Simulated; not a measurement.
# TiNi: the cost of one run

Program: an electronic-structure code. Level of theory: DFT, PBE, all-electron LAPW, scalar-relativistic. These are calculated values, not measurements.

## 1. The structure to begin with

Symmetry: P-1, No. 2, triclinic system. Conventional cell: a = 2.800 Å, b = 4.171 Å, c = 4.671 Å, α = 90.11°, β = 95.55°, γ = 90.02°. Ti (site symmetry 1) is surrounded by 7 Ni at 2.52 to 2.65 Å and 4 Ti at 2.80 to 2.92 Å. Ni (site symmetry 1) has 7 Ti at 2.52 to 2.65 Å and 4 Ni at 2.66 to 2.80 Å as nearest neighbours.

Coordinates:

```cif
data_structure
_symmetry_space_group_name_H-M 'P 1'
_symmetry_Int_Tables_number 1
_cell_length_a 2.7999
_cell_length_b 4.1711
_cell_length_c 4.6710
_cell_angle_alpha 90.109
_cell_angle_beta 95.551
_cell_angle_gamma 90.018
_cell_volume 54.29
loop_
_atom_site_label
_atom_site_type_symbol
_atom_site_fract_x
_atom_site_fract_y
_atom_site_fract_z
_atom_site_occupancy
Ti1 Ti 0.43539 0.25045 0.71168 1
Ti2 Ti 0.56461 0.74955 0.28832 1
Ni1 Ni 0.97904 0.75054 0.82195 1
Ni2 Ni 0.02096 0.24946 0.17805 1
```

Atoms are numbered in the order of the input: Ti1, Ti2, Ni3, Ni4.

## 2. Free moments, LAPW

The input, input.yaml:

```yaml
crystal:
  lattice:
    - [2.799886, 0.0, 0.0]
    - [-0.001309, 4.1710899291, 0.0]
    - [-0.451859, -0.0090649934, 4.6490631623]
  atoms:
    - { symbol: Ti, position: [0.435392, 0.250447, 0.711678], spin: 1.0 }
    - { symbol: Ti, position: [0.564608, 0.749553, 0.288322], spin: 1.0 }
    - { symbol: Ni, position: [0.979041, 0.75054, 0.821953], spin: 1.5 }
    - { symbol: Ni, position: [0.020959, 0.24946, 0.178047], spin: 1.5 }
magnetization:
  spin_polarized: true
kpoints:
  mp_grid: { grid: [10, 7, 6] }
scf:
  occupations: { method: fermi_dirac, width: 0.05 }
  lower_state_search: "off"
hamiltonian:
  xc: pbe
  pseudopotentials: { kind: all_electron, lapw: { basis_error: 0.001 } }
output:
  forces: true
  stress: true
  eigenvalues: false
  populations: true
```

On the command line:

```sh
$ dft run input.yaml --threads 2 --pin off --max-ram 6144MiB --backend cpu --events-out ev --progress --plain --runs-dir out
```

What time and memory should one allow on 2 threads of AMD EPYC 9R45 (Zen 5), shared host?

About 97 s, with a peak of 1.9 GiB.
